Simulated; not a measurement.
# HfTeS (P3m1): reference runs

How does HfTeS come out in PBEsol? The cell is run as given and disturbed.

Everything below comes from runs of the program. Logs are shortened: lines on timing, memory, paths and dates and some standing lists are left out, and cuts for length are marked.

### Step 1. The crystal as given

Symmetry: P3m1, No. 156, trigonal system. The conventional cell has a = 3.815 Å, b = 3.815 Å, c = 6.606 Å, α = 90.00°, β = 90.00°, γ = 120.00°. Hf (site symmetry 3m) has 3 S at 2.54 Å and 3 Te at 2.89 Å as nearest neighbours. Te (site symmetry 3m) has 3 Hf at 2.89 Å as nearest neighbours. S (site symmetry 3m) is surrounded by 3 Hf at 2.54 Å.

The cell comes from a database or a generator and needn't be the stable form of this composition.

### Step 2. Single point, PBEsol

Input file input.yaml:

```yaml
crystal:
  lattice:
    - [3.8153823525, 0.0, 0.0]
    - [-1.9076911762, 3.3042180424, 0.0]
    - [0.0, 0.0, 6.6061161862]
  atoms:
    - { symbol: Hf, position: [0.3333333333, 0.6666666667, 0.02986153] }
    - { symbol: Te, position: [0.0, 0.0, 0.74742521] }
    - { symbol: S, position: [0.6666666667, 0.3333333333, 0.22271426] }
kpoints:
  mp_grid: { grid: [8, 8, 4] }
scf:
  occupations: { method: fermi_dirac, width: 0.05 }
hamiltonian:
  xc: pbesol
  pseudopotentials: { kind: all_electron, lapw: { basis_error: 0.001 } }
output:
  forces: true
  stress: true
  eigenvalues: true
  populations: true
```

Potentials or basis: all-electron LAPW, scalar-relativistic.

Started as:

```sh
$ dft run input.yaml --threads 2 --pin off --max-ram 8192MiB --backend cpu --events-out ev --progress --plain --runs-dir out
```

Standard output:

```text
Warning: RAYON_NUM_THREADS=2 ignored (pool sized by the plan → 2); use --threads N
Hf: projections on atomic orbitals take those of the free atom 1s2 2s2 2p6 3s2 3p6 3d10 4s2 4p6 4d10 4f14 5s2 5p6 5d2 6s2, of charge +0.00 (hamiltonian.pseudopotentials.projection_atoms)
Te: projections on atomic orbitals take those of the free atom 1s2 2s2 2p6 3s2 3p6 3d10 4s2 4p6 4d10 5s2 5p4, of charge +0.00 (hamiltonian.pseudopotentials.projection_atoms)
S: projections on atomic orbitals take those of the free atom 1s2 2s2 2p6 3s2 3p4, of charge +0.00 (hamiltonian.pseudopotentials.projection_atoms)
LAPW: plane waves up to 8.161 Å⁻¹, error target 1.0e-3 eV per atom; small_component_spin mean_spin; S in spheres of 1.082 Å, 14 of its electrons in bands, Dirac shells []; Te in spheres of 1.425 Å, 24 of its electrons in bands, Dirac shells []; Hf in spheres of 1.462 Å, 36 of its electrons in bands, Dirac shells [] (how accurate: hamiltonian.pseudopotentials.lapw.basis_error, Limitations)
Engine: dft, aarch64-unknown-linux-gnu
Pseudopotentials: kind: all_electron
Pseudopotential: Hf, LAPW, valence charge 36, lapw/all_electron/scalar/gaussian/Hf, Koelling and Harmon's equation, gaussian nucleus
Pseudopotential: Te, LAPW, valence charge 24, lapw/all_electron/scalar/gaussian/Te, Koelling and Harmon's equation, gaussian nucleus
Pseudopotential: S, LAPW, valence charge 14, lapw/all_electron/scalar/gaussian/S, Koelling and Harmon's equation, gaussian nucleus
Functional definition: PBEsol
  exchange = pbesol_x
  correlation = pbesol_c
Crystal: 3 atoms, lattice volume = 83.282 Å³
Basis set: ecut = 253.76024730667848 eV, 749 PW (Γ), exchange–correlation at level 2
Bands: 45, of which v1, the nominal top of the filled ones, is band 37 counted from 1 (36 counted from 0)
Symmetry: 6 space group operations
Space group: P3m1 (ITA 156), of the structure as read, at distance tolerance 4.4e-5 Å
k-points: 35 of 256 (time reversal used)
Non-local potential: Hf, projectors of the file, none
Non-local potential: Te, projectors of the file, none
Non-local potential: S, projectors of the file, none
Initial density: superposition of atomic densities (chi_scale 0.1, normalization cell, long waves kept (reshape's long-wave potential 0.14 eV rms))
Initial wavefunctions: plane waves of lowest kinetic energy (no species holds an atomic orbital)
Functional: x = pbesol(κ = 0.804, μ = 0.12345679012345678), c = pbesol(β = 0.046)
iter 1 solved again at ethr=2.03e-3 eV; its pass at ethr=1.00e-1 eV (dr2=1.50e0 eV) is discarded
SCF iter   1: F=—  HF=-605782.480805 eV  |F-HF|=—  |Δ(HF+E_count)|=         —  Δρ=3.40e-2  dr2=1.50e0  ethr=2.03e-3  ⟨swp⟩=2.0  Hψ=10111  notcnv=0
preconditioner: auto → Resta (q_TF=auto, 2.675 Å⁻¹)  ε∞=4.1  [insulator: Δε(μ)=0.290 eV  Ē_g=12.595 eV  σ=0.050 eV  W_gap=0.89  n_scr=22 (ndim 8)  ℏωp=22.3 eV  f_vac=0.176  D(μ)=0.09/eV (n_scr^D=0)  ε∞_Penn≈4.1]
SCF iter   2: F=—  HF=-605782.003481 eV  |F-HF|=—  |Δ(HF+E_count)|=   4.77e-1  Δρ=1.40e-2  dr2=3.30e-1  ethr=2.03e-3  ⟨swp⟩=2.5  Hψ=4849  notcnv=0
preconditioner: auto → LDOS  [metal: Δε(μ)=0.030 eV  Ē_g=13.146 eV  σ=0.050 eV  W_gap=0.15  n_scr=22 (ndim 8)  ℏωp=22.3 eV  f_vac=0.184  D(μ)=0.89/eV (n_scr^D=2)  β→1.0]
SCF iter   3: F=—  HF=-605781.996103 eV  |F-HF|=—  |Δ(HF+E_count)|=   7.38e-3  Δρ=7.23e-3  dr2=1.97e-1  ethr=4.46e-4  ⟨swp⟩=3.0  Hψ=5178  notcnv=0
iter 4 solved again at ethr=9.71e-6 eV; its pass at ethr=2.66e-4 eV (dr2=7.19e-3 eV) is discarded
SCF iter   4: F=—  HF=-605781.927717 eV  |F-HF|=—  |Δ(HF+E_count)|=   6.84e-2  Δρ=2.26e-3  dr2=7.17e-3  ethr=9.71e-6  ⟨swp⟩=2.0  Hψ=7892  notcnv=0
SCF iter   5: F=—  HF=-605781.925949 eV  |F-HF|=—  |Δ(HF+E_count)|=         —  Δρ=5.73e-4  dr2=4.86e-4  ethr=9.69e-6  ⟨swp⟩=2.0  Hψ=4562  notcnv=0
the basis was enlarged: its passes take 1.4 MiB over the memory plan, 2 of 2 planned eigensolver slots
SCF iter   6: F=—  HF=-605781.925647 eV  |F-HF|=—  |Δ(HF+E_count)|=   3.03e-4  Δρ=2.22e-4  dr2=4.09e-5  ethr=6.57e-7  ⟨swp⟩=3.0  Hψ=4711  notcnv=0
SCF iter   7: F=—  HF=-605781.925672 eV  |F-HF|=—  |Δ(HF+E_count)|=   2.51e-5  Δρ=8.55e-5  dr2=5.74e-6  ethr=5.52e-8  ⟨swp⟩=3.0  Hψ=4689  notcnv=0
SCF iter   8: F=—  HF=-605781.925677 eV  |F-HF|=—  |Δ(HF+E_count)|=   4.94e-6  Δρ=2.73e-5  dr2=5.83e-7  ethr=7.75e-9  ⟨swp⟩=3.0  Hψ=4724  notcnv=0
SCF iter   9: F=-605781.925678 eV  HF=-605781.925678 eV  |F-HF|=1.26e-8  |Δ(HF+E_count)|=   9.19e-7  Δρ=5.49e-6  dr2=3.50e-8  ethr=7.88e-10  ⟨swp⟩=3.0  Hψ=4763  notcnv=0
SCF 1 converged in 9 iterations: F = -605781.925678 eV  dr2 = 3.50e-8
SCF converged after 9 iterations
Free energy (F): -605781.925678 eV
Harris-Foulkes:  -605781.925678 eV  (|F-HF|=1.26e-8)
Internal energy: -605781.918614 eV  (E = F + TS)
E sigma→0 (E₀):  -605781.922146 eV
Entropy (-TS):   -0.007063 eV (-2.354 meV/atom)
Fermi energy:    11.108825 eV
--- Per-component energies (eV) ---
  E_band       = -4437.390238
  E_kinetic    = 662349.998186
  E_xc         = -13682.832915
  E_electrostatic = -1254449.083885  (all electrons and nuclei)
  E_smearing   = -0.007063  (= −TS)
  E_closure    = 0.000000  (closes the sum)
  E_atoms      = -605762.634355  (free atoms, spherical and without spin; not in F)
  Σ components = -605781.925678   (vs F -605781.925678, Δ=0.00e0)
  Basis errors (estimates in eV, not in F): energy 4.0e-4 per atom: plane waves 3.6e-4 (2.1e-4 summed), levels above the bands 1.5e-66, relativity 2.4e-8, radial functions 4.0e-5, core shells 1.3e-6; eigenvalues (radial functions only) 1.4e-6; not estimated: angular momenta, meshes, grids; target (lapw.basis_error) 1.0e-3; muffin-tin radii S 1.082 Å, Te 1.425 Å, Hf 1.462 Å
--- Forces (eV/Å), atoms counted from 1 ---
  atom   1  Hf    -0.00000000     0.00000000     0.13399654
  atom   2  Te    -0.00000000    -0.00000000    -0.06442890
  atom   3  S      0.00000000    -0.00000000    -0.06962229
  max |Σ_I F_I| component: 5.47e-5 eV/Å
--- Stress (GPa, compression-positive) ---
       -2.638857       0.000000       0.000000
        0.000000      -2.638857      -0.000000
        0.000000      -0.000000      -0.443217
  P = ⅓ Tr σ = -1.9070 GPa (-19.070 kbar)
--- Band table (eV; the first three rows and the last of 35) ---
  k-point 0: bands = ["-194.4011", "-191.2507", "-191.2507", "-191.2486", "-191.2251", "-191.2251", "-147.6997", "-139.4521", "-139.4521", "-139.4520", "-97.8161", "-97.8161", "-97.7833", "-51.9596", "-25.2793", "-25.2793", "-25.2533", "-25.2533", "-25.2395", "-20.6057", "-20.5660", "-20.5660", "-2.7199", "-1.9522", "-1.9291", "-1.9291", "-1.9271", "-1.9238", "-1.9238", "-1.8966", "-0.3659", "5.6219", "7.2936", "7.2936", "9.9225", "11.2132", "11.2132", "11.8149", "11.8149", "12.4553", "14.1996", "15.3118", "15.3118", "16.2595", "18.7990"]
  k-point 1: bands = ["-194.4011", "-191.2507", "-191.2507", "-191.2486", "-191.2251", "-191.2251", "-147.6997", "-139.4521", "-139.4521", "-139.4520", "-97.8161", "-97.8161", "-97.7833", "-51.9596", "-25.2793", "-25.2793", "-25.2533", "-25.2533", "-25.2395", "-20.6057", "-20.5660", "-20.5660", "-2.6937", "-1.9521", "-1.9291", "-1.9291", "-1.9271", "-1.9238", "-1.9238", "-1.8891", "-0.4525", "5.9708", "7.3000", "7.3000", "9.1766", "11.1688", "11.1688", "11.8067", "11.8067", "12.6378", "14.6886", "15.4516", "15.4516", "16.6509", "18.8345"]
  k-point 2: bands = ["-194.4011", "-191.2507", "-191.2507", "-191.2486", "-191.2251", "-191.2251", "-147.6997", "-139.4521", "-139.4521", "-139.4520", "-97.8161", "-97.8161", "-97.7833", "-51.9596", "-25.2793", "-25.2793", "-25.2533", "-25.2533", "-25.2395", "-20.6058", "-20.5660", "-20.5660", "-2.6665", "-1.9521", "-1.9291", "-1.9291", "-1.9271", "-1.9238", "-1.9238", "-1.8804", "-0.5392", "6.4632", "7.3065", "7.3065", "8.4024", "11.1259", "11.1259", "11.7981", "11.7981", "12.7204", "15.1482", "15.6010", "15.6010", "17.4878", "18.2633"]
  k-point 34: bands = ["-194.4011", "-191.2507", "-191.2507", "-191.2486", "-191.2251", "-191.2251", "-147.6997", "-139.4521", "-139.4521", "-139.4520", "-97.8162", "-97.8161", "-97.7833", "-51.9562", "-25.2772", "-25.2739", "-25.2560", "-25.2544", "-25.2353", "-20.6614", "-20.6285", "-20.5763", "-2.1069", "-1.9448", "-1.9439", "-1.9321", "-1.9293", "-1.9276", "-1.9238", "-1.6583", "0.5914", "5.9348", "6.5641", "6.9382", "7.9557", "8.5259", "8.7860", "12.1579", "12.8709", "13.1768", "14.9160", "15.9942", "16.7349", "17.0856", "18.0793"]
--- Löwdin populations: 3 sites ---
  site symbol       q [e]
     0     Hf     71.4192
     1     Te     52.1067
     2      S     16.3243
  spilling = 0.001070 (of n_electrons = 140.000000)
```

Wall time 28 s (2 threads of Arm Neoverse V1, shared host); peak memory 0.47 GiB.

What came out:

- Free energy: -605781.9257 eV
- Pressure: -1.9 GPa
- Largest force: 0.134 eV/Å
- Band gap on the k mesh: none (metal or under the smearing width)
- Loewdin charges: Hf +0.58; Te -0.11; S -0.32 e

Forces on the atoms (eV/Å):
```
Hf   0.000  0.000  0.134
Te   0.000  0.000 -0.064
S    0.000  0.000 -0.070
```

Stress tensor (GPa, compression positive):
```
-2.64  0.00  0.00
 0.00 -2.64  0.00
 0.00  0.00 -0.44
```

Levels at points of the mesh, in eV from the Fermi level:
```tsv
k point	band 33	band 34	band 35	band 36	band 37	band 38	band 39	band 40	band 41	band 42
(0.00, 0.00, 0.00)	-3.82	-3.82	-1.19	0.10	0.10	0.71	0.71	1.35	3.09	4.20
(0.00, 0.00, -0.50)	-3.80	-3.80	-2.71	0.02	0.02	0.69	0.69	1.61	4.04	4.49
(0.00, -0.50, 0.00)	-4.01	-3.62	-3.50	-2.51	-1.40	0.11	2.32	2.40	3.73	4.61
(0.00, -0.50, -0.50)	-4.42	-3.66	-3.23	-1.92	-1.30	-0.01	2.29	2.41	3.57	4.26
```

Caveat: this functional lacks dispersion, which binds the layers, so the pressure and a relaxed spacing across them are unreliable. Spin-orbit coupling is left out, which matters for the levels of Hf, Te.

### Step 3. Equation of state, PBEsol

Potentials or basis: all-electron LAPW, scalar-relativistic.

This step only gathers the single runs of the series.

What came out:

```
Equilibrium volume                        : 27.04 Å³/atom
Bulk modulus at fixed shape and positions : 76 GPa
Pressure derivative of the bulk modulus   : 4.1
```

Energy against volume, from the lowest point:
```
volume (Å³/atom)  energy (meV/atom)
          26.095               8.08
          26.650               1.11
          27.206               0.00
          27.761               4.16
          28.316              13.06
          28.871              26.25
          29.426              43.29
```

Caveat: the cell was scaled at fixed shape and fractional positions, which overstates the stiffness of a crystal with free parameters, most of all of layers and chains; this functional lacks dispersion, which binds the layers, so the pressure and a relaxed spacing across them are unreliable.

(Continued in part 2 of 2.)
